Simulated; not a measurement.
# One atom moved along a line in Al2O3

All numbers below come from an electronic-structure code, DFT PBE, scalar-relativistic, plane waves, PAW. Settings: plane waves to 420 eV, k-mesh 12×12×12 (Γ-centred), Gaussian smearing 0.05 eV. No spin polarisation. Energies are free energies at this smearing, counted from the undisturbed cell; pressure is positive in compression.

The undisturbed cell (relaxed at this level; this form isn't the usual structure):

```yaml
crystal:
  lattice:
    - [1.51740, 0.87607, 5.83508]
    - [-1.51740, 0.87607, 5.83508]
    - [0.00000, -1.75214, 5.83508]
  atoms:
    - { symbol: Al, position: [0.80705, 0.80705, 0.80705] }
    - { symbol: Al, position: [0.30681, 0.30681, 0.30681] }
    - { symbol: O, position: [0.97180, 0.97180, 0.97180] }
    - { symbol: O, position: [0.41787, 0.41787, 0.41787] }
    - { symbol: O, position: [0.19346, 0.19346, 0.19346] }
```

Atom 3 (O) is moved by x along the Cartesian unit vector (0.707, -0.707, 0.000); the cell and all other atoms stay fixed.

| x (Å) | ΔE (meV/cell) |
| --- | --- |
| -0.6000 | 3416.8 |
| -0.3600 | 1342.9 |
| 0.0000 | 0.0 |
| 0.2400 | 997.1 |
| 0.4800 | 5905.5 |

**Question.** Predict the force along x on the moved atoms (eV/Å) at each point.

**Answer.**
| x (Å) | force along x on the moved atoms (eV/Å) |
| --- | --- |
| -0.6000 | 10.19 |
| -0.3600 | 6.89 |
| 0.0000 | 0.00 |
| 0.2400 | -9.69 |
| 0.4800 | -35.81 |

Cost: 5 runs of about 7.4 core-minutes in all, on Arm Neoverse N1 (shared hosts).